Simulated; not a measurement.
**What strain does to ZrSe2 (P-3m1)**

ZrSe2 (started from an entry of an open crystallographic database), relaxed with r2SCAN+rVV10. It is trigonal, P-3m1 (No. 164); conventional cell a = 3.789 Å, c = 6.181 Å, 25.62 Å³ an atom. Zr has 6 Se at 2.69 Å; Se has 3 Zr at 2.69 Å.

The axes x, y and z are those of this cell:
```
CELL_PARAMETERS angstrom
3.78939 0.00000 0.00000
-1.89469 3.28170 0.00000
0.00000 0.00000 6.18068
ATOMIC_POSITIONS crystal
Zr 0.00000 0.00000 0.00000
Se 0.33333 0.66667 0.25375
Se 0.66667 0.33333 0.74625
```

Unstrained: With PBE the valence top lies at k = (-0.042, 0.005, 0) and the conduction bottom at L, 0.308 eV higher; the smallest vertical gap, at Γ, is 1.051 eV. r2SCAN gives an indirect gap of 0.610 eV, from k = (-0.042, 0.005, 0) to L; the least direct gap is 1.347 eV at Γ. With HSE06 the valence top lies at k = (-0.042, 0.005, 0) and the conduction bottom at L, 0.956 eV higher; the smallest vertical gap, at Γ, is 1.792 eV. Meshes: PBE 12×12×4, r2SCAN 12×12×4, HSE06 6×6×4. Strains are changes of length per length. After each strain the atoms were relaxed again with r2SCAN+rVV10 within the symmetry that the strain leaves, so tilts or polar shifts that break it weren't tested; points keep the names that they have in the unstrained zone. The values are computed, spin-unpolarised, and not measurements.

Changes of the least gap in eV (an overlap counts as a negative gap):
```
                                                       strain  volume change (%)  space group     PBE  r2SCAN   HSE06
                            isotropic +4.86 % on every length              +15.3        P-3m1  +0.438  +0.440  +0.503
                                     uniaxial -5.75 % along x               -5.7         C2/m  -0.710  -0.740  -0.821
epitaxial +5.75 % in the xy plane, free normal strain -2.90 %               +8.6        P-3m1  +0.162  +0.152  +0.198
                                     uniaxial -5.64 % along y               -5.6         C2/m  -0.590  -0.611  -0.681
```

Isotropic +4.86 % on every length. HSE06: the gap goes from 0.956 to 1.459 eV (+0.503 eV); the edges go from (-0.042, 0.005, 0) → L to (-0.130, 0.062, 0) → L. Stress change with PBE, compression positive: xx -5.16, yy -5.16, zz -1.60 GPa.

Uniaxial -5.75 % along x, other directions held. PBE: gap 0.31 before, none (overlap 0.40) after (eV); it has closed. r2SCAN: gap 0.61 before, none (overlap 0.13) after (eV); it has closed. HSE06: the gap goes from 0.956 to 0.135 eV (-0.821 eV); the L points, equivalent before, split by 225 meV, and the conduction bottom lies at those like (0, 1/2, 1/2); the edges go from (-0.042, 0.005, 0) → L to Γ → L; so small a gap is at the limit of these settings. Stress change with PBE, compression positive: xx +7.02, yy +1.51, zz +0.94, yz -0.30 GPa.

Epitaxial +5.75 % in the xy plane, free normal strain -2.90 %. HSE06: the gap goes from 0.956 to 1.154 eV (+0.198 eV); the edges go from (-0.042, 0.005, 0) → L to Γ → L. Stress change with PBE, compression positive: xx -5.86, yy -5.86, zz -0.46 GPa.

Uniaxial -5.64 % along y, other directions held. PBE: gap 0.31 before, none (overlap 0.28) after (eV); it has closed. r2SCAN: gap 0.61 before, 0 after (eV); it has closed. HSE06: the gap goes from 0.956 to 0.275 eV (-0.681 eV); the edges go from (-0.042, 0.005, 0) → L to Γ → L. Stress change with PBE, compression positive: xx +1.71, yy +6.65, zz +0.92, yz +0.35 GPa.

The runs are scalar-relativistic, without spin-orbit coupling.

Where bands overlap the cell is a metal at that level, and these k meshes limit energies, forces and stress. Overlaps of a few tenths of an eV in semilocal functionals can be an artefact that a hybrid or GW lifts.

Where an edge lies off the special points, it is a point of the mesh or the k point where a search put PBE's edge or least direct gap, reused for the other functionals, whose own edges may lie a little apart.

Coordinates of k points refer to the reciprocal vectors of the primitive cell of the runs.

The meshes of the hybrids are coarse, so their gaps aren't converged to the digits shown.

Wall time of the runs with 3 atoms in the input: PBE single point (5 runs), 1.9 to 3.4 s each; r2SCAN single point (5 runs), 3.1 to 7 s each; HSE06 single point (5 runs), 57 to 71 s each. They ran on 4 threads of Intel Xeon Platinum 8488C (Sapphire Rapids). Launch command: `dft run input.yaml --threads 4 --pin off --max-ram 5529MiB --backend cpu --events-out ev --progress --plain --runs-dir out`. Each time covers all that its run computed. The hosts were shared, so the times are rough. The program was a development build.
